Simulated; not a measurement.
Trial inputs on BaGa2H2

All trials start from this input:

```yaml
crystal:
  lattice:
    - [4.5285988553, 0.0, 0.0]
    - [-2.2642994276, 3.9218816522, 0.0]
    - [0.0, 0.0, 4.8991]
  atoms:
    - { symbol: Ba, position: [0.0, 0.0, 0.0] }
    - { symbol: Ga, position: [0.3333333333, 0.6666666667, 0.468] }
    - { symbol: Ga, position: [0.6666666667, 0.3333333333, 0.532] }
    - { symbol: H, position: [0.3333333333, 0.6666666667, 0.1232] }
    - { symbol: H, position: [0.6666666667, 0.3333333333, 0.8768] }
basis:
  ecutwfc: 420
kpoints:
  mp_grid: { grid: [6, 6, 4] }
hamiltonian:
  xc: pbe
scf:
  occupations: { method: gaussian, width: 0.1 }
output:
  forces: true
  stress: true
  eigenvalues: true
```

Command:

```bash
dft run input.yaml --threads 1 --pin off --max-ram 1331MiB --backend cpu --events-out ev --progress --plain --runs-dir out
```

The run converges in 6 SCF iterations on 24 irreducible k-points: pressure 0.78 GPa, largest force 0.075 eV/Å, no gap.

The inputs are trials, many of them unsound on purpose. Their numbers show the effect of the settings and aren't properties of the material. Each trial's input is given as a difference from the reference's; energies are extrapolated to zero smearing where there is one, and pressure is positive in compression.

Question: Trial 1:

```diff
 basis:
-  ecutwfc: 420
+  ecutwfc: "37 Ry"
 scf:
+  max_iter: 60
```

How does this run end?

Answer: The run converges in 6 SCF iterations on 24 irreducible k-points: energy 1.17 meV per atom below the reference, pressure 0.78 GPa, largest force 0.076 eV/Å, no gap.

Question: Trial 2:

```diff
 kpoints:
-  mp_grid: { grid: [6, 6, 4] }
+  mp_grid: { kspacing: 0.76 }
 hamiltonian:
-  xc: pbe
+  xc: pbesol
 scf:
-  occupations: { method: gaussian, width: 0.1 }
+  occupations: { method: cold, width: 0.011 }
+  n_extra_bands: 5
```

What does the program give?

Answer: The run converges in 7 SCF iterations on 6 irreducible k-points: pressure -1.12 GPa, largest force 0.055 eV/Å, no gap.

Question: Trial 3:

```diff
 hamiltonian:
-  xc: pbe
+  xc: pbesol
 scf:
-  occupations: { method: gaussian, width: 0.1 }
+  occupations: { method: gaussian, width: "0.005 Ry" }
```

What does the program give?

Answer: The run converges in 7 SCF iterations on 24 irreducible k-points: pressure -1.93 GPa, largest force 0.064 eV/Å, no gap.

Question: Trial 4:

```diff
 basis:
-  ecutwfc: 420
+  ecutwfc: 270
 kpoints:
-  mp_grid: { grid: [6, 6, 4] }
+  mp_grid: { grid: [4, 2, 1] }
 hamiltonian:
-  xc: pbe
+  xc: pbesol
+  hubbard: { sites: [{ species: Ga, l: d, u_eff: 1.0 }] }
+  dispersion: d3bj
 scf:
+  n_extra_bands: 20
```

What happens?

Answer: The run converges in 8 SCF iterations on 5 irreducible k-points: pressure -0.98 GPa, largest force 0.946 eV/Å. It warns that the cutoff lies under the recommended one, 420 eV for these potentials; that the mesh lowers the symmetry. Under a U the state reached may not be the lowest.

Question: Trial 5:

```diff
 basis:
-  ecutwfc: 420
+  ecutwfc: 250
 hamiltonian:
-  xc: pbe
+  xc: rpbe
 scf:
+  convergence: { dr2_threshold: "1e-4 eV" }
+  sigma: 0.05
+  max_iter: 84
```

What does the program give?

Answer: The program refuses the input:

```text
Error: YAML parse error: error: line 21 column 3: unknown field `sigma`, expected one of max_iter, algorithm, n_extra_bands, self_checks, convergence, lower_state_search, omitted_lower_state_checks, lower_solution_reach, mixing, occupations, eigensolver, initial_density, exx
```

Next try, without the unknown key:

```diff
 scf:
-  sigma: 0.05
```

The run converges in 6 SCF iterations on 24 irreducible k-points: pressure 2.97 GPa (unreliable at so low a cutoff), largest force 0.223 eV/Å (unreliable too), no gap. It warns that the cutoff lies under the recommended one, 420 eV for these potentials; that the SCF threshold is loose for the forces; that the SCF threshold is loose for the stress. Forces of RPBE on these PAW sets can be off by 10 %.

Question: Trial 6:

```diff
 scf:
-  occupations: { method: gaussian, width: 0.1 }
+  occupations: { method: cold, width: 0.06 }
+  convergence: { dr2_threshold: "1e-3 eV" }
```

What happens?

Answer: The run converges in 3 SCF iterations on 24 irreducible k-points: energy 0.16 meV per atom above the reference, pressure 0.78 GPa, largest force 0.070 eV/Å, no gap. It warns that the SCF threshold is loose for the forces; that not every printed level is settled; that the SCF threshold is loose for the stress.

Question: Trial 7:

```diff
 kpoints:
-  mp_grid: { grid: [6, 6, 4] }
+  mp_grid: { grid: [3, 3, 1] }
 hamiltonian:
+  dispersion: none
 scf:
+  n_extra_bands: 12
```

What does the program give?

Answer: The run converges in 7 SCF iterations on 3 irreducible k-points: pressure 2.75 GPa, largest force 0.880 eV/Å, gap on the sampled k-points 0.81 eV (the reference is a metal, so it comes from the sampling or the changed settings).

Question: Trial 8:

```diff
 kpoints:
-  mp_grid: { grid: [6, 6, 4] }
+  mp_grid: { grid: [3, 3, 1], shift: [0.5, 0.5, 0] }
+  band_path: { path: [[0, 0, 0], [0.5, 0, 0], [0.5, 0.5, 0.5]], npoints: 8 }
 hamiltonian:
-  xc: pbe
+  xc: lda
```

How does this run end?

Answer: The run converges in 7 SCF iterations on 4 irreducible k-points: pressure -1.49 GPa, largest force 0.814 eV/Å. It warns that the mesh lowers the symmetry.

Question: Trial 9 (volume scaled):

```diff
 crystal:
   lattice:
-    - [4.5285988553, 0.0, 0.0]
-    - [-2.2642994276, 3.9218816522, 0.0]
-    - [0.0, 0.0, 4.8991]
+    - [4.7582784051, 0.0, 0.0]
+    - [-2.3791392025, 4.1207899771, 0.0]
+    - [0.0, 0.0, 5.1475704692]
 hamiltonian:
-  xc: pbe
+  xc: lda
 scf:
-  occupations: { method: gaussian, width: 0.1 }
+  occupations: { method: tetrahedron }
```

What happens?

Answer: The run converges in 8 SCF iterations on 24 irreducible k-points: pressure -7.86 GPa, largest force 0.396 eV/Å, no gap. It warns that the printed bands weren't solved further after the SCF; that forces and stress under tetrahedra may miss the energy's slope.

Question: Trial 10:

```diff
 kpoints:
-  mp_grid: { grid: [6, 6, 4] }
+  mp_grid: { grid: [3, 3, 2] }
 hamiltonian:
+  hubbard: { sites: [{ species: Ga, l: d, u: 6.3, j: 0.38 }] }
+  dispersion: d3bj
 scf:
-  occupations: { method: gaussian, width: 0.1 }
+  occupations: { method: cold, width: 0.0028 }
+  n_extra_bands: 12
+  max_iter: 100
+magnetization:
+  spin_polarized: true
+  initial_magnetization: 1.0
+  spin_locking: { lock_magnetization: hard }
```

What happens?

Answer: The run converges in 11 SCF iterations on 6 irreducible k-points: pressure -0.15 GPa, largest force 0.250 eV/Å, no gap, cell moment 1.00 μB. It warns that the count of filled bands differs between k-points; that the state wasn't tested for a lower one; that the SCF threshold is loose for the stress.

Question: Trial 11:

```diff
 scf:
-  occupations: { method: gaussian, width: 0.1 }
+  occupations: { method: cold, width: "0.01 Ry" }
```

How does this run end?

Answer: The run converges in 6 SCF iterations on 24 irreducible k-points: energy 0.08 meV per atom above the reference, pressure 0.78 GPa, largest force 0.075 eV/Å, no gap.

Question: Trial 12:

```diff
 basis:
-  ecutwfc: 420
+  ecutwfc: 290
 scf:
-  occupations: { method: gaussian, width: 0.1 }
+  occupations: { method: cold, width: 0.07 }
+magnetization:
+  spin_polarized: true
+  initial_magnetization: 3.0
```

What happens?

Answer: The run converges in 16 SCF iterations on 24 irreducible k-points: energy 91.5 meV per atom above the reference, pressure 1.07 GPa, largest force 0.122 eV/Å, no gap, cell moment 0.00 μB. It warns that the cutoff lies under the recommended one, 420 eV for these potentials; that the starting moments were lost; that the state wasn't tested for a lower one.

Timing: 13 of the runs behind this (inputs of 5 atoms) needed 2.8 to 16 s of wall time each (median 7 s), on one thread (processor not recorded). Among them: RPBE single point, 4.4 s; PBEsol+D3(BJ)+U single point, 4.9 s; PBEsol single point (2 runs), 3.7 to 7.4 s each; LDA single point (2 runs), 4.2 to 8.4 s each; PBE single point (5 runs), 2.8 to 16 s each; PBE+D3(BJ)+U single point, 9.4 s. Each time covers all that its run computed. The program was a development build.
